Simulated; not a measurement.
# LaGe (Cmcm): a single-point run

Wanted: a converged single-point run for LaGe (Cmcm), and a check of what comes out. The structure is shown as the input types it.

Computed with an electronic-structure code (DFT r2SCAN, scalar-relativistic, plane waves, PAW, unless a step's input says otherwise).

## Step 1: The structure to begin with

Symmetry: Cmcm, No. 63, orthorhombic system. Conventional cell: a = 4.581 Å, b = 13.958 Å, c = 6.747 Å, α = 90.00°, β = 90.00°, γ = 90.00°. La (site symmetry m2m) has 8 Ge at 3.18 to 3.33 Å and 2 La at 3.61 Å as nearest neighbours. Around La (site symmetry m2m) lie 6 Ge at 3.17 to 3.19 Å. Ge (site symmetry m) has 2 Ge at 2.61 to 2.89 Å as nearest neighbours.

Coordinates:

```cif
data_structure
_symmetry_space_group_name_H-M 'P 1'
_symmetry_Int_Tables_number 1
_cell_length_a 7.3455
_cell_length_b 7.3455
_cell_length_c 6.7467
_cell_angle_alpha 90.000
_cell_angle_beta 90.000
_cell_angle_gamma 143.660
_cell_volume 215.71
loop_
_atom_site_label
_atom_site_type_symbol
_atom_site_fract_x
_atom_site_fract_y
_atom_site_fract_z
_atom_site_occupancy
La1 La 0.95393 0.04607 0.75000 1
La2 La 0.04607 0.95393 0.25000 1
La3 La 0.77361 0.22639 0.25000 1
La4 La 0.22639 0.77361 0.75000 1
Ge1 Ge 0.59981 0.40019 0.55694 1
Ge2 Ge 0.40019 0.59981 0.05694 1
Ge3 Ge 0.40019 0.59981 0.44306 1
Ge4 Ge 0.59981 0.40019 0.94306 1
```

## Step 2: The run

The input, input.yaml:

```yaml
crystal:
  lattice:
    - [2.290618432, -6.9791947143, 0.0]
    - [2.290618432, 6.9791947143, 0.0]
    - [0.0, 0.0, 6.7466577208]
  atoms:
    - { symbol: La, position: [0.9539267849, 0.0460732151, 0.75] }
    - { symbol: La, position: [0.0460732151, 0.9539267849, 0.25] }
    - { symbol: La, position: [0.7736112524, 0.2263887476, 0.25] }
    - { symbol: La, position: [0.2263887476, 0.7736112524, 0.75] }
    - { symbol: Ge, position: [0.5998140013, 0.4001859987, 0.5569351028] }
    - { symbol: Ge, position: [0.4001859987, 0.5998140013, 0.0569351028] }
    - { symbol: Ge, position: [0.4001859987, 0.5998140013, 0.4430648972] }
    - { symbol: Ge, position: [0.5998140013, 0.4001859987, 0.9430648972] }
basis:
  ecutwfc: 500
  ecutrho_ratio: 4
kpoints:
  mp_grid: { grid: [8, 8, 4] }
hamiltonian:
  xc: r2scan
scf:
  occupations: { method: fixed }
  max_iter: 75
output:
  forces: true
  stress: true
```

Launch:

```
$ dft run input.yaml --threads 4 --pin off --max-ram 8192MiB --backend cpu --events-out ev --progress --plain --runs-dir out
```

Q: Will this input give a usable result? If not, why, and what should change?

The run converged and reported no error, with warnings (band overlap at count, metallic iterate). Convergence says nothing about whether the input makes sense.

Look at the input: scf.occupations.method is fixed; scf.occupations.width is missing. The risk: fixed occupations where they can't hold. The run converged, but that does not make its result sound.

Run again and compare: set scf.occupations.method to gaussian and scf.occupations.width to 0.05.

Timing: of two timed runs behind this (inputs of 8 atoms), the shorter took 38 s of wall time and the longer 2.6 min, on 4 threads of Arm Neoverse V1. Among them: r2SCAN single point, 2.6 min. The hosts were shared, and the program was a development build.
